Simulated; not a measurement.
**Te2W: the cell at several levels of theory**

Cell and atoms of Te2W, database structure are relaxed in turn with PBE-D3(BJ), r2SCAN+rVV10 and PBE-D4.

Code: an electronic-structure code. PAW datasets, plane waves, zero pressure. Computed at 0 K without zero-point motion; spin polarisation is off.

## 1. The system as given

The symmetry is P6_3/mmc (No. 194, hexagonal); conventional cell a = 3.562 Å, c = 14.847 Å, 27.18 Å³ an atom. Te has 3 W at 2.73 Å; W has 6 Te at 2.73 Å.

Structure file:

Space group P6_3/mmc (No. 194). a = 3.562 Å, b = 3.562 Å, c = 14.847 Å, α = 90.00°, β = 90.00°, γ = 120.00°
```csv
atom,site,symmetry,x,y,z
Te,4f,3m.,0.3333,0.6667,0.8708
W,2c,-6m2,0.3333,0.6667,0.2500
```

## 2. Relaxation with PBE-D3(BJ)

input.yaml

```yaml
crystal:
  lattice:
    - [3.5615466478, 0.0, 0.0]
    - [-1.7807733239, 3.0843898738, 0.0]
    - [0.0, 0.0, 14.8472257]
  atoms:
    - { symbol: Te, position: [0.33333333, 0.66666667, 0.8708151] }
    - { symbol: Te, position: [0.66666667, 0.33333333, 0.1291849] }
    - { symbol: Te, position: [0.66666667, 0.33333333, 0.3708151] }
    - { symbol: Te, position: [0.33333333, 0.66666667, 0.6291849] }
    - { symbol: W, position: [0.33333333, 0.66666667, 0.25] }
    - { symbol: W, position: [0.66666667, 0.33333333, 0.75] }
kpoints:
  mp_grid: { grid: [12, 12, 2] }
hamiltonian:
  xc: pbe
  dispersion: d3bj
scf:
  occupations: { method: fermi_dirac, width: 0.02 }
relax:
  f_tol: 0.005
  cell: {}
output:
  write_density: true
  write_potential: true
  elf: true
  volumetric_format: npy
```

Started as:

```
$ dft run input.yaml --threads 4 --pin off --max-ram 5529MiB --backend cpu --events-out ev --progress --plain --runs-dir out
```

Standard output, cut to the lines that bear on the results:

```text
Warning: RAYON_NUM_THREADS=4 ignored (pool sized by the plan → 4); use --threads N
[...]
Pseudopotentials: kind: paw
Pseudopotential: Te, paw, valence charge 16, recommended cutoff 420 eV (normal), Te.paw
Pseudopotential: W, paw, valence charge 14, recommended cutoff 420 eV (normal), W.paw
Functional definition: PBE
[...]
Crystal: 6 atoms, lattice volume = 163.100 Å³
Basis set: ecut = 420 eV, 3163 PW (Γ), exchange–correlation on 48×48×200 points (8 copies of the dense FFT grid, shifted against one another)
Bands: 56, of which v1, the nominal top of the filled ones, is band 46 counted from 1 (45 counted from 0)
Symmetry: 24 space group operations
Space group: P63/mmc (ITA 194), of the structure as read, at distance tolerance 5.5e-5 Å
[...]
  F+E_penalty+E_count = -48693.00832293 eV   max|allowed force component| = 7.182e-4 eV/Å   (the final SCF, on the basis selected at the relaxed cell)
  cell:  # Å, volume = 145.7864 Å³
    - [3.4998983345501755, 0.0, 0.0]
    - [-1.7499491672750878, 3.0310008683833, 0.0]
    - [0.0, 0.0, 13.74281069240543]
  atoms:
    - { symbol: Te, position: [0.3333333333333333, 0.6666666666666666, 0.8828370502851843] }
    - { symbol: Te, position: [0.6666666666666666, 0.3333333333333333, 0.11716294971481564] }
    - { symbol: Te, position: [0.6666666666666666, 0.3333333333333333, 0.38283705028518444] }
    - { symbol: Te, position: [0.3333333333333333, 0.6666666666666666, 0.6171629497148157] }
    - { symbol: W, position: [0.3333333333333333, 0.6666666666666666, 0.25] }
    - { symbol: W, position: [0.6666666666666666, 0.3333333333333333, 0.75] }
```

It took 29 s on 4 threads of Arm Neoverse V2, shared host; peak memory 0.69 GiB.

The path of the relaxation:

| step | energy change (meV/atom) | largest force (eV/Å) | pressure (GPa) | volume (Å³/atom) |
| --- | --- | --- | --- | --- |
| 1 | 0.0 | 0.2617 | -1.70 | 27.183 |
| 2* | 0.7 | 0.5534 | 0.30 | 23.757 |
| 3 | -20.4 | 0.1316 | -0.86 | 25.812 |
| 4 | -29.6 | 0.0510 | -0.44 | 24.955 |
| 5 | -32.5 | 0.0405 | 0.47 | 23.947 |
| 6 | -33.3 | 0.0042 | -0.02 | 24.304 |
| 7 | -33.3 | 0.0004 | 0.00 | 24.298 |
| 8 | -32.8 | 0.0007 | 0.00 | 24.298 |

A star marks a trial step that the optimiser took back.

Step 8 solves the same cell on a plane-wave basis chosen anew, so the energy can jump there without a move.

The table lists every geometry solved, with passes on a fresh basis, whose energies don't compare exactly with the rows above.

|  | before | after | change |
| --- | --- | --- | --- |
| a (Å) | 3.562 | 3.500 | -1.73 % |
| c (Å) | 14.847 | 13.743 | -7.44 % |
| volume (Å³/atom) | 27.183 | 24.298 | -10.62 % |
| shortest distance (Å) | 2.729 | 2.723 | -0.20 % |
| space group | P6_3/mmc | P6_3/mmc | same |

Density in a lattice plane of the grid's cell (edges 3.50 and 13.74 Å, at 0.333 of the third edge), which holds Te and W.

Ten even steps from '0' (0.05 e/Å³) to '9' (14.07 e/Å³):
```
000000
000000
000000
000020
000222
000020
000000
000000
000000
000000
000000
000292
000151
000000
000000
000000
000151
000292
000000
000000
```
Columns run along the first of these edges and rows up along the second, over one cell in 6 and 20 even steps from the bottom left corner. Atoms in the plane (fractional): Te at (0.67, 0.12), Te at (0.67, 0.38), W at (0.67, 0.75).

ELF in the same plane.

Ten even steps from '0' (0.02) to '9' (0.72):
```
696101
777414
868535
464595
252909
464585
868535
777414
797101
111363
707989
727303
838404
414757
232323
414757
838404
727303
606989
010363
```
Columns run along the first of these edges and rows up along the second, over one cell in 6 and 20 even steps from the bottom left corner. Atoms in the plane (fractional): Te at (0.67, 0.12), Te at (0.67, 0.38), W at (0.67, 0.75).

Both are smooth fields of the valence electrons: close to the nuclei they are not physical.

Outside the cores ELF peaks at 0.78 beside Te, off the lines to its neighbours, 1.3 Å from Te; 0.67 on the Te–W line, 1.2 Å from Te.

(Continued in part 2 of 3.)
